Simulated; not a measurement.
Crystal: CuAu3.

```
CELL_PARAMETERS angstrom
-1.99063 1.99063 4.08210
1.99063 -1.99063 4.08210
1.99063 1.99063 -4.08210
ATOMIC_POSITIONS crystal
Au 0.50000 0.50000 0.00000
Au 0.25000 0.75000 0.50000
Au 0.75000 0.25000 0.50000
Cu 0.00000 0.00000 0.00000
```

The cell comes from a database or a generator and needn't be the stable form of this composition.

Base run:

| Property | Result |
| --- | --- |
| Program | unnamed code |
| Functional | r2SCAN |
| Potentials or basis | all-electron LAPW, scalar-relativistic |
| Cutoff | 244 eV (chosen from the basis error) |
| Basis error allowed | 0.002 eV/atom |
| k mesh | 9 × 9 × 9 |
| Occupations | fermi-dirac, width 0.05 eV |
| Spin | no spin polarisation |

Its results: pressure -0.4 GPa.

**Question.** The run is repeated on the same cell with these changes: functional from r2SCAN to PBEsol. What comes out?

**Answer.** Pressure -4.5 GPa.

Wall times with 4 atoms in the input: PBEsol band structure, 61 s; r2SCAN band structure, 75 s. They ran on 2 threads of AMD EPYC 7R43 (Zen 3). The times give a sense of scale, and aren't a controlled comparison. The hosts were shared, and the program was a development build.
